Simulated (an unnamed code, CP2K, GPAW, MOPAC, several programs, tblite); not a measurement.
# Many methods on one cell: CsGeCl₃ (R3m)

CsGeCl₃ (R3m) from a database structure, relaxed with r2SCAN in the unnamed code, was computed with several methods. It is trigonal, R3m (No. 160); conventional cell a = 7.715 Å, c = 9.498 Å, 32.64 Å³ an atom. Cs is surrounded by 12 Cl at 3.87–3.89 Å; Ge is surrounded by 6 Cl at 2.37–3.10 Å; Cl is surrounded by 2 Ge at 2.37–3.10 Å and 4 Cs at 3.87–3.89 Å. Calculated for a static, non-magnetic cell.

```cif
data_structure
_symmetry_space_group_name_H-M 'R3m:H'
_symmetry_Int_Tables_number 160
_cell_length_a 7.7153
_cell_length_b 7.7153
_cell_length_c 9.4982
_cell_angle_alpha 90.000
_cell_angle_beta 90.000
_cell_angle_gamma 120.000
_cell_volume 489.64
loop_
_atom_site_label
_atom_site_type_symbol
_atom_site_symmetry_multiplicity
_atom_site_Wyckoff_symbol
_atom_site_fract_x
_atom_site_fract_y
_atom_site_fract_z
_atom_site_occupancy
Cs1 Cs 3 a 0.33333 0.66667 0.66471 1
Ge1 Ge 3 a 0.33333 0.66667 0.18165 1
Cl1 Cl 9 b 0.18312 0.36623 0.31432 1
```

Gaps and times are for a single point on this cell; volume and bulk modulus come from each method's own relaxation or energy curve at fixed shape, which is too stiff where a cell has free coordinates or axes. Times are rough, from shared hosts (Arm Neoverse V2), and each method has its own mesh and cell size. A double dagger marks a value from a curve with shape and coordinates held. GFN1-xTB (tblite): levels, charges or heat of formation failed a check of plausibility, so no values are given. PM6 (MOPAC), PM7 (MOPAC), GFN1-xTB (tblite), GFN2-xTB (tblite) treat a cluster of cells at its zone centre, which samples few k points: where these miss a band edge, the gap comes out too large for that reason alone. Gaps from k meshes are read at a limited set of points (mesh, symmetry points, PBE's band edges), so each method's own least gap may be somewhat smaller. xTB and the PM methods were fitted mostly to molecules, and can miss a solid's gap by electronvolts. Minimal bases can be far off for gaps. GLLB-SC's gap includes the derivative discontinuity. d marks a direct gap, i an indirect one (no mark: not told apart), a dash a value that wasn't computed or didn't pass its checks.

```csv
method,kind,gap (eV),own volume (Å³/atom),bulk modulus (GPa),atoms computed,processor time
"light PBE (260 eV, its own mesh)",light plane-wave,2.12 d,–,–,5,1.5 s
GFN1-xTB (tblite),tight binding,–,–,–,60,–
GFN2-xTB (tblite),tight binding,4.57,–,–,60,–
PM7 (MOPAC),semi-empirical,7.99,–,–,60,–
PBE/SZV (CP2K),small basis,2.83 d,–,–,5,–
PM6 (MOPAC),semi-empirical,7.42,–,–,60,–
PBE,semilocal,2.13 d,34.22,22‡,5,14 s
PBE/DZVP (CP2K),small basis,2.15 d,34.06‡,22‡,5,–
r2SCAN,semilocal,2.43 d,32.64,25‡,5,31 s
GLLB-SC (GPAW),model potential,3.40,–,–,5,–
```

Against r2SCAN (2.43 eV) the nearest gap at the points sampled is that of PBE/DZVP (CP2K) (-0.28 eV) and the farthest that of PM7 (MOPAC) (+5.56 eV). r2SCAN is only a yardstick of convenience: semilocal gaps usually lie below measured ones, which GLLB-SC and hybrids aim to mend.

Volumes against r2SCAN's: PBE +4.8 %.

The runs are scalar-relativistic, without spin-orbit coupling.
